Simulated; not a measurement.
# Ga2O3 (P1): settings compared

The runs below take Ga2O3 through band structure, with LDA, PBEsol.

Program: an electronic-structure code. These are calculated values, not measurements. Logs are shortened: lines on timing, memory, paths and dates and some standing lists are left out, and cuts for length are marked.

**1. Starting point**

The typed cell holds 10 atoms: a = 5.282 Å, b = 5.069 Å, c = 5.559 Å, α = 62.66°, β = 59.82°, γ = 57.09°.

**2. Band structure, LDA, spin-orbit coupling, no magnetisation**

File input.yaml:

```yaml
crystal:
  lattice:
    - [2.58793443, 1.46547069, 4.365175]
    - [-2.35918559, 1.54185987, 4.21336773]
    - [0.1805294, -3.3803639, 4.40909768]
  atoms:
    - { symbol: Ga, position: [0.32497161, 0.37031145, 0.35198282] }
    - { symbol: Ga, position: [0.14725398, 0.14440322, 0.1397379] }
    - { symbol: Ga, position: [0.64084405, 0.65813649, 0.6333663] }
    - { symbol: Ga, position: [0.84656126, 0.8593385, 0.85637709] }
    - { symbol: O, position: [0.55723111, 0.95958374, 0.24781688] }
    - { symbol: O, position: [0.24925324, 0.55421211, 0.94762607] }
    - { symbol: O, position: [0.95847097, 0.24754537, 0.54997002] }
    - { symbol: O, position: [0.44956687, 0.04089686, 0.75390591] }
    - { symbol: O, position: [0.74628567, 0.43622555, 0.08054474] }
    - { symbol: O, position: [0.07956124, 0.72934671, 0.43867228] }
hamiltonian:
  xc: lda
  pseudopotentials: { kind: paw_fr }
magnetization:
  noncollinear: true
  spin_orbit: true
kpoints:
  mp_grid: { grid: [7, 7, 6] }
  band_path:
    path:
      - [[0.5, 0.5, 0.5], [0.0, 0.0, 0.0], [0.0, 0.0, -0.5]]
      - [[0.5, 0.5, 0.0], [0.0, 0.0, 0.0], [-0.5, 0.0, 0.0]]
      - [[0.0, 0.5, 0.5], [0.0, 0.0, 0.0], [-0.5, 0.0, -0.5]]
      - [[0.0, 0.5, 0.0], [0.0, 0.0, 0.0]]
    npoints: 10
scf:
  occupations: { method: fermi_dirac, width: 0.05 }
  n_extra_bands: 25
output:
  forces: true
  stress: true
  eigenvalues: true
  fatbands: true
  write_density: true
  write_potential: true
  elf: true
  volumetric_format: npy
```

Potentials or basis: built-in PAW.

Started as:

```bash
$ dft run input.yaml --threads 4 --pin off --max-ram 11264MiB --backend cpu --events-out ev --progress --plain --runs-dir out
```

The log of the run:

```text
Warning: RAYON_NUM_THREADS=4 ignored (pool sized by the plan → 4); use --threads N
scf.n_extra_bands = 25 over 88 filled bands (N_el = 88.0): the run solves 113 bands
Engine: dft, x86_64-unknown-linux-gnu
Pseudopotentials: kind: paw_fr
Pseudopotential: Ga, paw_fr, valence charge 13, recommended cutoff 420 eV (normal), Ga.paw#standard-fr
Pseudopotential: O, paw_fr, valence charge 6, recommended cutoff 420 eV (normal), O.paw#standard-fr
Functional definition: SPW92
  exchange = slater_x
  correlation = pw_c
non-collinear run that drives no moment, with spin-orbit: no starting moment large enough to seed its density (crystal.atoms[].spin), no starting occupations that ask for one, no magnetisation constraint and no magnetic field, so the semilocal B_xc is pinned to zero
Crystal: 10 atoms, lattice volume = 104.408 Å³
Basis set: ecut = 420 eV, 2045 PW (Γ)
Bands: 113, of which v1, the nominal top of the filled ones, is band 88 counted from 1 (87 counted from 0)
Symmetry: 1 space group operations + 1 with time reversal
Magnetic group: BNS 1.2 (UNI 2), of the structure as read, at distance tolerance 4.7e-5 Å
k-points: 148 of 294 (time reversal used)
Projection manifold: j_resolved (fully-relativistic pseudo-atomic orbitals)
Non-local potential: Ga, projectors of the file, l = 0: 2, l = 1: 4, l = 2: 6, l = 3: 2
Non-local potential: O, projectors of the file, l = 0: 2, l = 1: 4, l = 2: 2
PAW form: soft (Blöchl's): semilocal exchange-correlation on the pseudo side does not see the compensation charge
PAW frozen core: Ga, regenerated for the run's functional, and the local potential with it (the file was generated under x = pbe(κ = 0.804, μ = 0.2195149727645171), c = pbe(β = 0.06672455060314922))
PAW frozen core: O, regenerated for the run's functional, and the local potential with it (the file was generated under x = pbe(κ = 0.804, μ = 0.2195149727645171), c = pbe(β = 0.06672455060314922))
PAW one-centre angular grid: Ga, 590 points (default); XC on 64 Gauss nodes
PAW one-centre angular grid: O, 110 points (default); XC on 64 Gauss nodes
Initial density: superposition of atomic densities (chi_scale 0.1, normalization cell, long waves kept (reshape's long-wave potential 0.02 eV rms))
Initial wavefunctions: pseudopotential atomic-orbital guess
Functional: x = slater, c = lda
SCF iter   1: F=—  HF=-18163.718548 eV  |F-HF|=—  |Δ(HF+E_count)|=         —  Δρ=1.01e-1  dr2=4.61e0  dr2_m=0.00e0 (ungated)  ethr=3.10e-3  |M|=0.00e0 ∫|m|=0.00e0 μB  |m|>n=0.0e0 m-floor=0.0e0 τ_xc=0.0e0  β_m=0.30  ⟨swp⟩=5.1  Hψ=69484  notcnv=0  defer=701
preconditioner: auto → Resta (q_TF=auto, 2.652 Å⁻¹)  ε∞=4.3  [insulator: Δε(μ)=1.679 eV  Ē_g=18.901 eV  σ=0.050 eV  W_gap=1.00  n_scr=30 (ndim 8)  ℏωp=34.1 eV  f_vac=0.000  D(μ)=0.00/eV (n_scr^D=0)  ε∞_Penn≈4.3]
spin=Noncollinear: Resta preconditioning applied to the charge; magnetization (m_x, m_y, m_z) channels mix plain (no charge-response kernel on spin).
[... 23 lines left out ...]
  site 7: m = (+0.0000, +0.0000, +0.0000) μB, |m| = 0.0000 μB  (R = 0.78 Å)
  site 8: m = (+0.0000, +0.0000, +0.0000) μB, |m| = 0.0000 μB  (R = 0.79 Å)
  site 9: m = (+0.0000, +0.0000, +0.0000) μB, |m| = 0.0000 μB  (R = 0.70 Å)
Free energy (F): -18161.739179 eV
Harris-Foulkes:  -18161.739179 eV  (|F-HF|=2.96e-8)
Internal energy: -18161.739179 eV  (E = F + TS)
E sigma→0 (E₀):  -18161.739179 eV
Entropy (-TS):   -0.000000 eV (-0.000 meV/atom)
Fermi energy:    8.852058 eV
--- Per-component energies (eV) ---
  E_band       = -123.542568
  E_kinetic    = 1504.752636
  E_local      = -8882.146106  (includes V_loc(G=0)·N_el)
  E_nonlocal   = 2037.828695
  E_hartree    = 3969.497685
  E_xc         = -700.979874
  E_vxc        = -783.357259  (∫ρ·V_xc dr)
  E_paw        = -8571.332246  (= ΣΔE_a)
  E_vpaw       = -1939.638894  (= ΣTr[D̂ρ^β])
  E_aug_tail   = 0.014394  (compensation charges beyond the density's cutoff)
  E_ewald      = -7526.891728
  E_core_change = 7.517365  (= ΣΔE_core)
  E_smearing   = -0.000000  (= −TS)
  E_closure    = 0.000000  (closes the sum)
  Σ components = -18161.739179   (vs F -18161.739179, Δ=0.00e0)
--- Forces (eV/Å), atoms counted from 1 ---
  atom   1  Ga     4.26018601     1.41667445    -0.51327775
  atom   2  Ga    -0.17916238    -0.36730477    -0.70147002
  atom   3  Ga    -0.16139428    -0.52070449    -0.88427154
  atom   4  Ga     0.58478582    -0.18278311     0.50507927
  atom   5  O     -0.18485430    -0.13400719    -0.45697361
  atom   6  O     -0.39100952     0.37596990    -0.35441685
  atom   7  O     -0.66810131    -0.84488246    -0.48382541
  atom   8  O      0.49291052    -0.15570533     0.68516584
  atom   9  O      0.21638609     0.73763114     0.05275153
  atom  10  O     -3.96972358    -0.32489308     2.15122623
  max |Σ_I F_I| component: 2.31e-5 eV/Å
--- Stress (GPa, compression-positive) ---
       -8.042777       2.848634      -8.419549
        2.848634     -33.581323       2.948016
       -8.419549       2.948016       1.016480
  P = ⅓ Tr σ = -13.5359 GPa (-135.359 kbar)
--- Band table (eV; the first three rows and the last of 148) ---
  k-point 0: bands = ["-10.7740", "-10.7740", "-9.3558", "-9.3558", "-9.0338", "-9.0338", "-8.9210", "-8.9210", "-8.5685", "-8.5685", "-8.1022", "-8.1022", "-5.5533", "-5.5533", "-5.5135", "-5.5135", "-5.4615", "-5.4615", "-5.4046", "-5.4046", "-5.3047", "-5.3047", "-5.1985", "-5.1985", "-5.1468", "-5.1468", "-5.0937", "-5.0937", "-5.0548", "-5.0548", "-5.0122", "-5.0122", "-4.9960", "-4.9960", "-4.9751", "-4.9751", "-4.8846", "-4.8846", "-4.8726", "-4.8726", "-4.8079", "-4.8079", "-4.6840", "-4.6840", "-4.6378", "-4.6378", "-4.5199", "-4.5199", "-4.1903", "-4.1903", "-3.8352", "-3.8352", "1.0350", "1.0350", "1.1793", "1.1793", "2.5650", "2.5650", "2.9270", "2.9270", "3.6468", "3.6468", "3.8098", "3.8098", "4.1712", "4.1712", "4.4938", "4.4938", "4.6806", "4.6806", "6.5648", "6.5648", "6.7671", "6.7671", "6.8885", "6.8885", "7.0077", "7.0077", "7.0717", "7.0717", "7.2709", "7.2709", "7.5388", "7.5388", "7.6492", "7.6492", "8.0482", "8.0482", "9.4739", "9.4739", "13.1796", "13.1796", "13.7135", "13.7135", "15.0416", "15.0416", "15.8798", "15.8798", "16.5014", "16.5014", "17.1628", "17.1628", "17.6306", "17.6306", "18.2369", "18.2369", "18.8066", "18.8066", "19.2006", "19.2006", "19.6936", "19.6936", "20.1402"]
  k-point 1: bands = ["-10.6966", "-10.6963", "-9.4009", "-9.3996", "-9.0882", "-9.0851", "-8.9327", "-8.9308", "-8.5663", "-8.5651", "-8.1146", "-8.1135", "-5.5624", "-5.5410", "-5.5130", "-5.4948", "-5.4627", "-5.4463", "-5.4181", "-5.3944", "-5.3158", "-5.2693", "-5.2190", "-5.1938", "-5.1581", "-5.1275", "-5.1125", "-5.0750", "-5.0560", "-5.0447", "-5.0131", "-5.0040", "-4.9964", "-4.9818", "-4.9731", "-4.9596", "-4.8995", "-4.8900", "-4.8709", "-4.8479", "-4.8090", "-4.7985", "-4.6962", "-4.6696", "-4.6459", "-4.6237", "-4.5578", "-4.5426", "-4.2374", "-4.2237", "-3.8874", "-3.8845", "1.1567", "1.1594", "1.3111", "1.3140", "2.5059", "2.5086", "2.9428", "2.9544", "3.3609", "3.3696", "4.1073", "4.1102", "4.5473", "4.5495", "4.6805", "4.6844", "5.0367", "5.0392", "5.8456", "5.8513", "6.2909", "6.2970", "6.5809", "6.5877", "6.9473", "6.9500", "7.0736", "7.0834", "7.1603", "7.1693", "7.5214", "7.5235", "7.6726", "7.6758", "8.0197", "8.0223", "10.2611", "10.2626", "13.3172", "13.3208", "13.6923", "13.6999", "14.8028", "14.8200", "15.6022", "15.6283", "16.2030", "16.2328", "17.3852", "17.4106", "17.7908", "17.8123", "18.2570", "18.2922", "18.7380", "18.7687", "19.3370", "19.3714", "19.6204", "19.6614", "20.1025"]
  k-point 2: bands = ["-10.4971", "-10.4966", "-9.5732", "-9.5719", "-9.1512", "-9.1493", "-8.9557", "-8.9547", "-8.5626", "-8.5614", "-8.1375", "-8.1363", "-5.5590", "-5.5401", "-5.4918", "-5.4684", "-5.4574", "-5.4322", "-5.4222", "-5.3939", "-5.3152", "-5.2729", "-5.2232", "-5.1920", "-5.1443", "-5.1100", "-5.0954", "-5.0760", "-5.0596", "-5.0323", "-5.0149", "-4.9929", "-4.9819", "-4.9674", "-4.9493", "-4.9421", "-4.9083", "-4.8984", "-4.8848", "-4.8357", "-4.8016", "-4.7693", "-4.7126", "-4.6958", "-4.6354", "-4.6135", "-4.5839", "-4.5396", "-4.3390", "-4.3090", "-3.9947", "-3.9903", "1.4183", "1.4213", "1.7189", "1.7236", "2.1051", "2.1096", "3.1116", "3.1148", "3.5870", "3.5909", "4.4310", "4.4368", "4.6929", "4.6973", "5.1310", "5.1330", "5.3810", "5.3939", "5.5282", "5.5393", "5.7250", "5.7291", "6.0587", "6.0667", "6.5537", "6.5602", "6.7571", "6.7614", "6.9101", "6.9132", "7.3858", "7.3884", "7.6801", "7.6821", "8.0113", "8.0134", "11.6436", "11.6464", "13.0804", "13.0845", "13.6360", "13.6439", "14.4487", "14.4646", "15.4726", "15.4952", "16.1222", "16.1378", "17.1754", "17.2024", "17.8449", "17.8615", "18.4214", "18.4499", "18.6380", "18.6599", "19.1567", "19.2234", "19.9119", "19.9383", "20.2673"]
  k-point 147: bands = ["-10.1643", "-10.1639", "-9.5973", "-9.5962", "-9.2060", "-9.2051", "-8.9700", "-8.9694", "-8.7425", "-8.7414", "-8.2816", "-8.2805", "-5.5532", "-5.5354", "-5.5169", "-5.4978", "-5.4675", "-5.4457", "-5.4141", "-5.4009", "-5.3127", "-5.2808", "-5.2520", "-5.2206", "-5.1228", "-5.1181", "-5.1024", "-5.0927", "-5.0726", "-5.0461", "-5.0334", "-5.0078", "-4.9945", "-4.9776", "-4.9489", "-4.9391", "-4.9269", "-4.9148", "-4.8799", "-4.8492", "-4.8296", "-4.7882", "-4.7081", "-4.6764", "-4.6441", "-4.5922", "-4.5529", "-4.5453", "-4.3568", "-4.3206", "-3.9672", "-3.9597", "1.2162", "1.2198", "1.7183", "1.7218", "2.0759", "2.0774", "3.0199", "3.0237", "3.9892", "3.9935", "4.0881", "4.0897", "4.6570", "4.6595", "5.3837", "5.3885", "5.6864", "5.6940", "5.8000", "5.8095", "6.0315", "6.0389", "6.3264", "6.3342", "6.6548", "6.6629", "6.7533", "6.7582", "6.9938", "6.9961", "7.2060", "7.2084", "7.4600", "7.4614", "7.8618", "7.8628", "12.5930", "12.5959", "13.2326", "13.2333", "13.3680", "13.3720", "14.3454", "14.3480", "15.3839", "15.4002", "16.3294", "16.3449", "17.1068", "17.1254", "17.3388", "17.3848", "17.8709", "17.9146", "18.2387", "18.2599", "18.7967", "18.8242", "19.4433", "19.4749", "20.1593"]
```

It took 2.8 min on 4 threads of Intel Xeon Platinum 8375C at 2.90GHz (Ice Lake), shared host; peak memory 3.1 GiB.

What came out:

```yaml
Free_energy: -18161.7392 eV
Pressure: -13.5 GPa
Largest_force: 4.527 eV/Å
Band_gap_on_the_k_mesh: 1.37 eV, indirect (least direct gap 1.43 eV)
Band_gap_along_the_path: 1.40 eV, indirect (least direct gap 1.43 eV)
```

Forces on the atoms (eV/Å):
```
Ga   4.260  1.417 -0.513
Ga  -0.179 -0.367 -0.701
Ga  -0.161 -0.521 -0.884
Ga   0.585 -0.183  0.505
O   -0.185 -0.134 -0.457
O   -0.391  0.376 -0.354
O   -0.668 -0.845 -0.484
O    0.493 -0.156  0.685
O    0.216  0.738  0.053
O   -3.970 -0.325  2.151
```

Levels at the corners of the path, in eV from the valence-band top:
```csv
point,band 86,band 87,band 88,band 89,band 90,band 91
X,-0.76,-0.56,-0.56,4.18,4.18,4.61
Γ,-0.43,-0.03,-0.03,1.40,1.40,5.10
Y,-0.40,-0.06,-0.06,4.67,4.67,4.89
L,-0.65,-0.27,-0.27,4.64,4.64,5.08
Γ,-0.43,-0.03,-0.03,1.40,1.40,5.10
Z,-0.61,-0.11,-0.11,4.61,4.61,4.84
N,-0.59,-0.22,-0.22,4.92,4.92,5.22
Γ,-0.43,-0.03,-0.03,1.40,1.40,5.10
M,-0.46,-0.24,-0.24,4.78,4.78,5.10
R,-0.61,-0.26,-0.26,4.66,4.66,4.97
Γ,-0.43,-0.03,-0.03,1.40,1.40,5.10
```

Caveat: the pressure holds a Pulay correction of +1.0 GPa for the finite cutoff; the PAW data sets come from PBE, with cores solved anew for the run's functional, which leaves a small shift of forces and pressure; forces of over 1 eV/Å show positions far from the minimum, so gaps and moduli don't describe the material at rest.

**3. Band structure, PBEsol, spin-orbit coupling, no magnetisation**

input.yaml: that of step 2 with these lines changed.

```diff
@@ -17,3 +17,3 @@
 hamiltonian:
-  xc: lda
+  xc: pbesol
   pseudopotentials: { kind: paw_fr }
@@ -38,3 +38,3 @@
   eigenvalues: true
-  fatbands: true
+  fatbands: false
   write_density: true
```

Potentials or basis: built-in PAW.

Started as:

```bash
$ dft run input.yaml --threads 4 --pin off --max-ram 11264MiB --backend cpu --events-out ev --progress --plain --runs-dir out
```

It took 2.5 min on 4 threads of Intel Xeon Platinum 8375C at 2.90GHz (Ice Lake), shared host; peak memory 3.1 GiB.

Results (log left out):

- Free energy: -18339.9380 eV
- Pressure: -7.4 GPa
- Largest force: 4.793 eV/Å
- Band gap on the k mesh: 1.38 eV, indirect (least direct gap 1.44 eV)
- Band gap along the path: 1.41 eV, indirect (least direct gap 1.44 eV)

Forces in eV/Å, atoms in the order of the input:
```
Ga   4.446  1.439 -0.510
Ga  -0.115 -0.396 -0.732
Ga  -0.144 -0.546 -0.950
Ga   0.575 -0.150  0.534
O   -0.064 -0.142 -0.476
O   -0.376  0.415 -0.310
O   -0.617 -0.919 -0.564
O    0.331 -0.094  0.707
O    0.146  0.735 -0.020
O   -4.180 -0.341  2.321
```

Stress tensor (GPa, compression positive):
```
 -1.30   3.00  -8.87
  3.00 -27.62   3.12
 -8.87   3.12   6.60
```

Levels at the corners of the path, in eV from the valence-band top:
| point | band 84 | band 85 | band 86 | band 87 | band 88 | band 89 | band 90 | band 91 | band 92 | band 93 |
| --- | --- | --- | --- | --- | --- | --- | --- | --- | --- | --- |
| X | -0.85 | -0.76 | -0.76 | -0.56 | -0.56 | 4.24 | 4.24 | 4.65 | 4.65 | 6.07 |
| Γ | -0.53 | -0.43 | -0.43 | -0.03 | -0.03 | 1.41 | 1.41 | 5.18 | 5.18 | 5.76 |
| Y | -0.94 | -0.40 | -0.40 | -0.06 | -0.06 | 4.74 | 4.74 | 4.97 | 4.97 | 5.04 |
| L | -0.95 | -0.65 | -0.65 | -0.27 | -0.27 | 4.72 | 4.72 | 5.18 | 5.18 | 5.66 |
| Γ | -0.53 | -0.43 | -0.43 | -0.03 | -0.03 | 1.41 | 1.41 | 5.18 | 5.18 | 5.76 |
| Z | -0.95 | -0.61 | -0.61 | -0.12 | -0.12 | 4.68 | 4.68 | 4.91 | 4.91 | 5.27 |
| N | -0.69 | -0.59 | -0.59 | -0.22 | -0.22 | 5.00 | 5.00 | 5.31 | 5.31 | 5.89 |
| Γ | -0.53 | -0.43 | -0.43 | -0.03 | -0.03 | 1.41 | 1.41 | 5.18 | 5.18 | 5.76 |
| M | -0.79 | -0.46 | -0.46 | -0.24 | -0.24 | 4.85 | 4.85 | 5.20 | 5.20 | 6.07 |
| R | -0.87 | -0.62 | -0.62 | -0.26 | -0.26 | 4.74 | 4.74 | 5.07 | 5.07 | 5.14 |
| Γ | -0.53 | -0.43 | -0.43 | -0.03 | -0.03 | 1.41 | 1.41 | 5.18 | 5.18 | 5.76 |

Caveat: the pressure holds a Pulay correction of +0.8 GPa for the finite cutoff; the PAW data sets come from PBE, with cores solved anew for the run's functional, which leaves a small shift of forces and pressure; forces of over 1 eV/Å show positions far from the minimum, so gaps and moduli don't describe the material at rest.
